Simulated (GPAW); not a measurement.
Runs of GPAW 26.7.0 on PtSe2 (Sudovikovite). It takes space group P-3m1 (No. 164, trigonal). Conventional cell: a = 3.724 Å, b = 3.724 Å, c = 5.062 Å, α = 90.00°, β = 90.00°, γ = 120.00°. Pt (site symmetry -3m) is surrounded by 6 Se at 2.49 Å. Se (site symmetry 3m) has 3 Pt at 2.49 Å as nearest neighbours. 

| task | level | potentials or basis | spin | cell | band path | band points | data set | optimizer | fmax | gap on the mesh (eV) | pressure (GPa) | relaxed volume (Å³/atom) | largest force (eV/Å) |
| --- | --- | --- | --- | --- | --- | --- | --- | --- | --- | --- | --- | --- | --- |
| band structure | PBE | GPAW PAW data sets (gpaw-data 1.2.1), other valence, pw | off | as given | GMKGALHA,LM,KH | 60 | Pt 10 | - | - | - | 7.8 | - | 0.68 |
| relaxation of cell and atoms | RPBE+D4 | the program's PAW data sets (release 1.2.1) made for this functional, pw | off | relaxed | - | - | - | BFGS | 0.02 eV/Å | none | 0.0 | (b) | 0.01 |
| band structure | revTPSS | GPAW PAW data sets (gpaw-data 1.2.1), pw | SOC, no magnetisation | as given | GMKGALHA,LM,KH | 60 | - | - | - | - | 3.7 | - | 0.42 |
| relaxation of cell and atoms | AM05 | PAW data sets generated in the run's folder for this functional, pw | off | relaxed | - | - | - | FIRE | 0.02 eV/Å | none | -0.1 | 20.41 | 0.02 |
| band structure | optB88-vdW | GPAW PAW data sets (gpaw-data 1.2.1), pw | SOC, no magnetisation | as given | GMKGALHA,LM,KH | 60 | - | - | - | - | - | - | (a) |

Alike in all rows: k mesh 6 × 6 × 4; cutoff (eV) 600; smearing fermi-dirac 0.05 eV.

Question: Estimate the missing entries.

Answer: (a) 1.06; (b) 19.20.

Caveats: the real-space grid changes only in steps as the cell moves (some runs); spin-orbit coupling was added after a scalar SCF, so levels and gaps hold it while energy, forces, pressure and moments don't (some runs); this program's spin-orbit splittings come out too wide for heavy elements (some runs); the PAW data sets were made with another functional, which shifts forces and pressure a little (some runs); spin-orbit coupling is left out, which moves the levels of the heavy elements (some runs); pairwise dispersion overbinds metals, which lowers pressure and volume (some runs).

A k mesh can miss the band edges, and rows without SOC leave out spin-orbit coupling on Pt, Se.

A gap of «none» marks a metal or a gap under the smearing width.

The runs don't all hold the same shells in valence.

Wall time of the runs with 3 atoms in the input: PBE band structure, 72 s; optB88-vdW band structure, 74 s; revTPSS band structure, 5.1 min; RPBE+D4 cell relaxation, 9.2 min; AM05 cell relaxation, 9.2 min. They ran on one thread of Arm Neoverse V1. The times give a sense of scale, and aren't a controlled comparison. The hosts were shared with other jobs.
